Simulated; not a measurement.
ScTe: how the energy converges with the cutoff

ScTe, P1, a = 4.126 Å, b = 4.139 Å, c = 6.781 Å, α, β, γ = 88.5°, 91.5°, 120.6°. The program: PBE, PAW, cutoff varied, Γ-centred 8×8×4 mesh on 4 atoms, Gaussian smearing 0.10 eV; no spin polarisation. Single points at one geometry with displaced atoms, the cutoff alone changed; ΔE is the energy at zero smearing over the run at 600 eV. The runs up to 350 eV lie under the cutoff recommended for these PAW datasets.

```tsv
cutoff (eV)	ΔE (meV/atom)
200	4999.36
250	576.06
300	43.86
350	2.54
420	?
```

Problem. Assume ΔE falls exponentially with the cutoff, fit y = ln ΔE against x, the cutoff in eV, to the other rows, and predict the missing value.

Solution. y = 8.517, 6.356, 3.781, 0.932. Means x = 275.0, y = 4.8965; Σ(Δx)² = 12500, ΣΔxΔy = -633.2; the slope is their ratio. y = 18.83 − 0.05066 x, a factor of ten per 45 eV. At 420 eV this gives ΔE = 0.09 meV/atom. The run gave 0.84, a ratio of 0.11. Between neighbouring rows the decay runs from a factor of ten per 40 eV to one per 146 eV, so one exponential is only a rough guide. The fast fall gives way to a slow tail, so a fit to low cutoffs promises convergence too early.

Run times: 6 of the runs behind this (PBE single point; inputs of 4 atoms) needed 6.2 to 24 s of wall time each (median 12 s), on 2 threads (processor not recorded). The program was a development build.
